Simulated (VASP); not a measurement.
# TaC (Fm-3m) in VASP: notebook

The runs below take TaC through density of states, electric field gradients, core levels, phonons, elastic constants, with LDA.

All numbers are computed with VASP 6.6.1; they aren't measurements. Logs are shortened: lines on timing, memory, paths and dates and some standing lists are left out, and cuts for length are marked.

## 1. The structure

The structure is cubic, space group Fm-3m (No. 225). Conventional cell: a = 4.446 Å, b = 4.446 Å, c = 4.446 Å, α = 90.00°, β = 90.00°, γ = 90.00°. Around Ta (site symmetry m-3m) lie 6 C at 2.22 Å. Around C (site symmetry m-3m) lie 6 Ta at 2.22 Å.

## 2. Density of states, LDA

The input, POSCAR:

```
TaC
1.0
    0.0000000000      2.2230000000      2.2230000000
    2.2230000000      0.0000000000      2.2230000000
    2.2230000000      2.2230000000      0.0000000000
Ta C
1 1
Direct
    0.0000000000      0.0000000000      0.0000000000
    0.5000000000      0.5000000000      0.5000000000
```

The input, INCAR.step1:

```
PREC     = Accurate       # precision mode
ENCUT    = 520            # plane-wave cutoff, eV
EDIFF    = 1E-6           # SCF threshold, eV
ISMEAR   = 0              # smearing method
SIGMA    = 0.02           # smearing width, eV
LREAL    = F              # projectors in reciprocal space
LASPH    = T              # aspherical terms in the spheres
NELM     = 80             # most SCF steps
ALGO     = Normal         # electronic algorithm
ISIF     = 2              # what is computed and relaxed
LWAVE    = F              # write WAVECAR
LCHARG   = T              # write CHGCAR
LMAXMIX  = 4              # l up to which the mixer works
NBANDS   = 14             # bands
```

The input, KPOINTS.step1:

```
Automatic mesh
0
Gamma
  10 10 10
```

The input, INCAR.step2:

```
PREC     = Accurate       # precision mode
ENCUT    = 520            # plane-wave cutoff, eV
EDIFF    = 1E-6           # SCF threshold, eV
ISMEAR   = -5             # smearing method
SIGMA    = 0.02           # smearing width, eV
LREAL    = F              # projectors in reciprocal space
LASPH    = T              # aspherical terms in the spheres
NELM     = 80             # most SCF steps
ALGO     = Normal         # electronic algorithm
ISIF     = 2              # what is computed and relaxed
LWAVE    = F              # write WAVECAR
LCHARG   = F              # write CHGCAR
LMAXMIX  = 4              # l up to which the mixer works
LORBIT   = 10             # projections on sites
NBANDS   = 14             # bands
NEDOS    = 1001           # points of the DOS
ICHARG   = 11             # starting density
```

The input, KPOINTS.step2:

```
Automatic mesh
0
Gamma
  15 15 15
```

Potentials or basis: VASP PAW LDA potentials, release 64 (Ta_pv, C).

On the command line:

```console
cat potpaw_LDA.64/Ta_pv/POTCAR potpaw_LDA.64/C/POTCAR > POTCAR
cp INCAR.step1 INCAR
cp KPOINTS.step1 KPOINTS
mpirun -np 1 vasp_std > vasp.out
cp INCAR.step2 INCAR
cp KPOINTS.step2 KPOINTS
mpirun -np 1 vasp_std > vasp.out
```

OUTCAR:

```text
PREC = Accurate
   ENCUT = 520
   EDIFF = 1E-6
   ISMEAR = -5
   LREAL = F
   LASPH = T
   NELM = 80
   ISIF = 2
   LORBIT = 10
   ICHARG = 11

 ion  position               nearest neighbor table
   1  0.000  0.000  0.000-   2 2.22   2 2.22   2 2.22   2 2.22   2 2.22   2 2.22
   2  0.500  0.500  0.500-   1 2.22   1 2.22   1 2.22   1 2.22   1 2.22   1 2.22

  LATTYP: Found a face centered cubic cell.
 ALAT       =     4.4460000000

  Lattice vectors:

 A1 = (   0.0000000000,   2.2230000000,   2.2230000000)
 A2 = (   2.2230000000,   0.0000000000,   2.2230000000)
 A3 = (   2.2230000000,   2.2230000000,   0.0000000000)

Analysis of symmetry for initial positions (statically):
=====================================================================
 Subroutine PRICEL returns:
 Original cell was already a primitive cell.

 Routine SETGRP: Setting up the symmetry group for a
 face centered cubic supercell.

 Subroutine GETGRP returns: Found 48 space group operations
 (whereof 48 operations were pure point group operations)
 out of a pool of 48 trial point group operations.

The static configuration has the point symmetry O_h .

Analysis of symmetry for dynamics (positions and initial velocities):
=====================================================================
 Subroutine PRICEL returns:
 Original cell was already a primitive cell.

 Routine SETGRP: Setting up the symmetry group for a
 face centered cubic supercell.

 Subroutine GETGRP returns: Found 48 space group operations
 (whereof 48 operations were pure point group operations)
 out of a pool of 48 trial point group operations.

The dynamic configuration has the point symmetry O_h .

 Subroutine INISYM returns: Found 48 space group operations
 (whereof 48 operations are pure point group operations),
 and found     1 'primitive' translations

----------------------------------------------------------------------------------------

                                     Primitive cell

  volume of cell :      21.9709

  direct lattice vectors                    reciprocal lattice vectors
     0.000000000  2.223000000  2.223000000    -0.224921278  0.224921278  0.224921278
     2.223000000  0.000000000  2.223000000     0.224921278 -0.224921278  0.224921278
     2.223000000  2.223000000  0.000000000     0.224921278  0.224921278 -0.224921278

  length of vectors
     3.143796749  3.143796749  3.143796749     0.389575080  0.389575080  0.389575080

  position of ions in fractional coordinates (direct lattice)
     0.000000000  0.000000000  0.000000000
     0.500000000  0.500000000  0.500000000

  ion indices of the primitive-cell ions
   primitive index   ion index
                 1           1
                 2           2

----------------------------------------------------------------------------------------

 KPOINTS: Automatic mesh

Automatic generation of k-mesh.
 Grid dimensions read from file:
 generate k-points for:   15   15   15

 Generating k-lattice:

  Cartesian coordinates                     Fractional coordinates (reciprocal lattice)
    -0.014994752  0.014994752  0.014994752     0.066666667  0.000000000  0.000000000
     0.014994752 -0.014994752  0.014994752     0.000000000  0.066666667  0.000000000
     0.014994752  0.014994752 -0.014994752     0.000000000  0.000000000  0.066666667

  Length of vectors
     0.025971672  0.025971672  0.025971672

  Shift w.r.t. Gamma in fractional coordinates (k-lattice)
     0.000000000  0.000000000  0.000000000

 TETIRR: Found    484 inequivalent tetrahedra from    20250

 Subroutine IBZKPT returns following result:
 ===========================================

 Found    120 irreducible k-points:

 Following reciprocal coordinates:
            Coordinates               Weight
  0.000000  0.000000  0.000000      1.000000
  0.066667  0.000000  0.000000      8.000000
  0.133333  0.000000  0.000000      8.000000
  0.200000  0.000000  0.000000      8.000000
  0.266667  0.000000  0.000000      8.000000
  0.333333  0.000000  0.000000      8.000000
[... 16 lines left out ...]
  0.133333  0.133333  0.000000      6.000000
  0.200000  0.133333  0.000000     24.000000
 [... further k-points ...]
   k-points           NKPTS =    120   k-points in BZ     NKDIM =    120   number of bands    NBANDS=     14
   number of dos      NEDOS =   1001   number of ions     NIONS =      2
   total plane-waves  NPLWV =  13824
   dimension x,y,z NGX =    24 NGY =   24 NGZ =   24
   dimension x,y,z NGXF=    48 NGYF=   48 NGZF=   48
   ions per type =               1   1
   NGX,Y,Z   is equivalent  to a cutoff of  12.69, 12.69, 12.69 a.u.
   NGXF,Y,Z  is equivalent  to a cutoff of  25.38, 25.38, 25.38 a.u.
 SYSTEM =  unknown system
   PREC   = accura    normal or accurate (medium, high low for compatibility)
   ISTART =      0    job   : 0-new  1-cont  2-samecut
   ICHARG =     11    charge: 1-file 2-atom 10-const
   ISPIN  =      1    spin polarized calculation?
   LNONCOLLINEAR =      F non collinear calculations
   LSORBIT =      F    spin-orbit coupling
   LASPH  =      T    aspherical Exc in radial PAW
   ENCUT  =  520.0 eV  38.22 Ry    6.18 a.u.   5.85  5.85  5.85*2*pi/ulx,y,z
   NELM   =     80;   NELMIN=  2; NELMDL=  0     # of ELM steps
   EDIFF  = 0.1E-05   stopping-criterion for ELM
   LREAL  =      F    real-space projection
   EDIFFG = 0.1E-04   stopping-criterion for IOM
   NSW    =      0    number of steps for IOM
   IBRION =     -1    ionic relax: 0-MD 1-quasi-New 2-CG
   NFREE  =      0    steps in history (QN), initial steepest desc. (CG)
   ISIF   =      2    stress and relaxation
   ISYM   =      2    0-nonsym 1-usesym 2-fastsym
   POTIM  = 0.5000    time-step for ionic-motion
   TEBEG  =    0.0;   TEEND  =   0.0 temperature during run
   PSTRESS=    0.0 pullay stress
   NELECT =      15.0000    total number of electrons
   NUPDOWN=      -1.0000    fix difference up-down
   EMIN   =  10.00;   EMAX   =-10.00  energy-range for DOS
   EFERMI =   0.00;   METHOD = LEGACY
   ISMEAR =    -5;   SIGMA  =   0.02  broadening in eV -4-tet -1-fermi 0-gaus
   EFERMI_NEDOS =   21; number of points for ismear=-14 and -15
   IALGO  =     38    algorithm
   IMIX   =      4    mixing-type and parameters
     AMIX     =   0.40;   BMIX     =  1.00
     AMIX_MAG =   1.60;   BMIX_MAG =  1.00
  volume/ion in A,a.u.               =      10.99        74.13
  Fermi-wavevector in a.u.,A,eV,Ry     =   1.441526  2.724089 28.272865  2.077997
  Thomas-Fermi vector in A             =   2.560148
   LORBIT       =     10    0 simple, 1 ext, 2 COOP (PROOUT), +10 PAW based schemes
   GGA     = CA    functional components
   LHFCALC =     F    Hartree Fock is set to
   AEXX    =    0.0000 exact exchange contribution
   IVDW    =     0    specifies the selected vdW correction
   LEPSILON=     F    determine dielectric tensor
   LRPA    =     F    only Hartree local field effects (RPA)
 non-spin polarized calculation
 Fermi weights with tetrahedron method with Bloechl corrections
  energy-cutoff  :      520.00
  volume of cell :       21.97
 maximum number of plane-waves:       609

 number of electron      15.0000001 magnetization

 Free energy of the ion-electron system (eV)
  ---------------------------------------------------
  ext. energy  EPLUGINS =         0.00000000
  ---------------------------------------------------
  free energy    TOTEN  =       -24.28413016 eV

  energy without entropy =      -24.28413016  energy(sigma->0) =      -24.28413016

 E-fermi :   8.3885     XC(G=0): -13.4098

 val. band max:        8.5452286396   @ k =   0.0667   0.0667   0.0000
 cond. band min:       8.2425890963   @ k =   0.2000   0.0000   0.0000
 fundamental gap:     -0.3026395433
 Fermi energy:         8.3884738324

 k-point     1 :       0.0000    0.0000    0.0000
  band No.  band energies     occupation
      1     -26.4696      2.00000
      2     -26.4696      2.00000
      3     -26.4696      2.00000
      4      -6.2997      2.00000
      5       6.9860      2.00000
      6       6.9860      2.00000
      7       6.9860      2.00000
      8       7.9297      2.00000
      9       7.9297      1.99183
     10       7.9297      2.51698
     11       8.9970      0.00000
     12       8.9970      0.00000
     13      15.1896      0.00000
     14      18.4942      0.00000

 k-point     2 :       0.0667    0.0000    0.0000
  band No.  band energies     occupation
      1     -26.5040      2.00000
      2     -26.4730      2.00000
      3     -26.4730      2.00000
      4      -6.1714      2.00000
      5       6.3526      2.00000
      6       6.7133      2.00000
      7       6.7133      2.00000
      8       7.5035      2.00000
      9       7.5035      2.16501
     10       8.3060      0.74141
     11       9.9474      0.00000
     12       9.9474      0.00000
     13      15.4240      0.00000
     14      18.8149      0.00000
[... 343 lines left out ...]
      1     -26.5909      2.00000
      2     -26.5132      2.00000
      3     -26.5132      2.00000
      4      -5.6578      2.00000
      5       4.4838      2.00000
      6       6.1758      2.00000
      7       6.1758      2.00000
      8       6.2490      2.00000
      9       9.2761      0.00000
     10       9.6182      0.00000
     11       9.6182      0.00000
     12      12.2698      0.00000
     13      16.6001      0.00000
     14      20.0928      0.00000

 k-point    24 :       0.2000    0.1333    0.0000
  band No.  band energies     occupation
      1     -26.6806      2.00000
      2     -26.5346      2.00000
      3     -26.5265      2.00000
      4      -5.2618      2.00000
      5       3.6575      2.00000
      6       5.3448      2.00000
      7       5.8045      2.00000
      8       6.6174      2.00000
      9       9.2380      0.00000
     10      10.0948      0.00000
     11      10.7870      0.00000
     12      13.1793      0.00000
     13      17.3907      0.00000
     14      20.4236      0.00000

 [... further k-points ...]

------------------------ aborting loop because EDIFF is reached ----------------------------------------

  FORCE on cell =-STRESS in cart. coord.  units (eV):
  Direction    XX          YY          ZZ          XY          YZ          ZX
  --------------------------------------------------------------------------------------
  -------------------------------------------------------------------------------------
  Total       -0.7984457     -0.7984457     -0.7984457     -0.0000000     -0.0000000     -0.0000000
  in kB      -58.2247459    -58.2247459    -58.2247459     -0.0000000     -0.0000000     -0.0000000
  external PRESSURE =     -58.2247459 kB  Pullay stress =       0.0000000 kB

 VOLUME and BASIS-vectors are now :
 -----------------------------------------------------------------------------
  energy-cutoff  :      520.00
  volume of cell :       21.97
      direct lattice vectors                 reciprocal lattice vectors
     0.000000000  2.223000000  2.223000000    -0.224921278  0.224921278  0.224921278
     2.223000000  0.000000000  2.223000000     0.224921278 -0.224921278  0.224921278
     2.223000000  2.223000000  0.000000000     0.224921278  0.224921278 -0.224921278

 POSITION                                       TOTAL-FORCE (eV/Angst)
 -----------------------------------------------------------------------------------
      0.00000      0.00000      0.00000         0.000000      0.000000      0.000000
      2.22300      2.22300      2.22300         0.000000      0.000000     -0.000000
 -----------------------------------------------------------------------------------
    total drift:                                0.000000     -0.000000     -0.000000

  FREE ENERGIE OF THE ION-ELECTRON SYSTEM (eV)
  ---------------------------------------------------
  free  energy   TOTEN  =       -24.2841301600 eV

  energy  without entropy=      -24.2841301600  energy(sigma->0) =      -24.28413016

 total charge

# of ion       s       p       d       tot
------------------------------------------
    1        0.303   6.276   2.428   9.007
    2        0.857   1.588   0.000   2.445
--------------------------------------------------
tot          1.160   7.864   2.428  11.452
```

Run time: 26 s. Hardware: 1 thread of AMD EPYC 7R43 (Zen 3), shared host; peak memory 0.12 GiB.

What came out:

- Valence electrons inside the program's atomic spheres: Ta 9.01; C 2.44

Levels at points of the mesh, in eV from the Fermi level:
| k point | band 4 | band 5 | band 6 | band 7 | band 8 | band 9 | band 10 | band 11 | band 12 | band 13 |
| --- | --- | --- | --- | --- | --- | --- | --- | --- | --- | --- |
| (0.00, 0.00, 0.00) | -14.69 | -1.40 | -1.40 | -1.40 | -0.46 | -0.46 | -0.46 | 0.61 | 0.61 | 6.80 |

States per cell in windows of 0.5 eV (zero at the Fermi level; states under -8 eV left out):
| from (eV) | total | Ta1_d | C2_p | Ta1_p | Ta1_s | C2_s | C2_d |
| --- | --- | --- | --- | --- | --- | --- | --- |
| -8.0 | 0.15 | 0.03 | 0.03 | 0.00 | 0.02 | 0.00 | 0.00 |
| -7.5 | 0.34 | 0.07 | 0.07 | 0.01 | 0.04 | 0.01 | 0.00 |
| -7.0 | 0.37 | 0.08 | 0.07 | 0.01 | 0.03 | 0.01 | 0.00 |
| -6.5 | 0.39 | 0.09 | 0.09 | 0.02 | 0.03 | 0.01 | 0.00 |
| -6.0 | 0.30 | 0.07 | 0.07 | 0.02 | 0.02 | 0.01 | 0.00 |
| -5.5 | 0.79 | 0.27 | 0.19 | 0.03 | 0.01 | 0.01 | 0.00 |
| -5.0 | 1.94 | 0.61 | 0.44 | 0.13 | 0.00 | 0.01 | 0.00 |
| -4.5 | 0.65 | 0.23 | 0.15 | 0.02 | 0.00 | 0.00 | 0.00 |
| -4.0 | 0.42 | 0.15 | 0.11 | 0.01 | 0.00 | 0.00 | 0.00 |
| -3.5 | 0.26 | 0.09 | 0.07 | 0.01 | 0.00 | 0.00 | 0.00 |
| -3.0 | 0.20 | 0.06 | 0.06 | 0.01 | 0.00 | 0.00 | 0.00 |
| -2.5 | 0.11 | 0.03 | 0.03 | 0.01 | 0.00 | 0.00 | 0.00 |
| -2.0 | 0.16 | 0.05 | 0.04 | 0.01 | 0.00 | 0.00 | 0.00 |
| -1.5 | 0.26 | 0.11 | 0.05 | 0.01 | 0.00 | 0.00 | 0.00 |
| -1.0 | 0.26 | 0.12 | 0.04 | 0.01 | 0.00 | 0.00 | 0.00 |
| -0.5 | 0.32 | 0.16 | 0.04 | 0.00 | 0.00 | 0.00 | 0.00 |
| 0.0 | 0.32 | 0.18 | 0.04 | 0.00 | 0.00 | 0.00 | 0.00 |
| 0.5 | 0.42 | 0.24 | 0.05 | 0.00 | 0.01 | 0.00 | 0.00 |
| 1.0 | 0.45 | 0.27 | 0.05 | 0.00 | 0.01 | 0.00 | 0.00 |
| 1.5 | 0.51 | 0.33 | 0.05 | 0.00 | 0.01 | 0.01 | 0.00 |
| 2.0 | 0.69 | 0.47 | 0.06 | 0.00 | 0.01 | 0.01 | 0.00 |
| 2.5 | 0.86 | 0.63 | 0.07 | 0.00 | 0.01 | 0.01 | 0.00 |
| 3.0 | 0.90 | 0.62 | 0.10 | 0.00 | 0.02 | 0.01 | 0.00 |
| 3.5 | 0.82 | 0.58 | 0.09 | 0.00 | 0.02 | 0.01 | 0.00 |
| 4.0 | 0.67 | 0.50 | 0.06 | 0.01 | 0.01 | 0.01 | 0.00 |
| 4.5 | 0.27 | 0.15 | 0.04 | 0.01 | 0.01 | 0.01 | 0.00 |
| 5.0 | 0.32 | 0.17 | 0.04 | 0.01 | 0.02 | 0.01 | 0.00 |
| 5.5 | 0.28 | 0.15 | 0.04 | 0.01 | 0.02 | 0.01 | 0.00 |
| 6.0 | 0.31 | 0.15 | 0.04 | 0.01 | 0.02 | 0.02 | 0.00 |
| 6.5 | 0.47 | 0.22 | 0.04 | 0.02 | 0.02 | 0.05 | 0.00 |
| 7.0 | 0.54 | 0.24 | 0.05 | 0.02 | 0.03 | 0.06 | 0.00 |
| 7.5 | 0.60 | 0.25 | 0.06 | 0.03 | 0.02 | 0.07 | 0.00 |

Caveat: tetrahedron occupations give inexact forces and stress in metals.

[end of part 1 of 3]
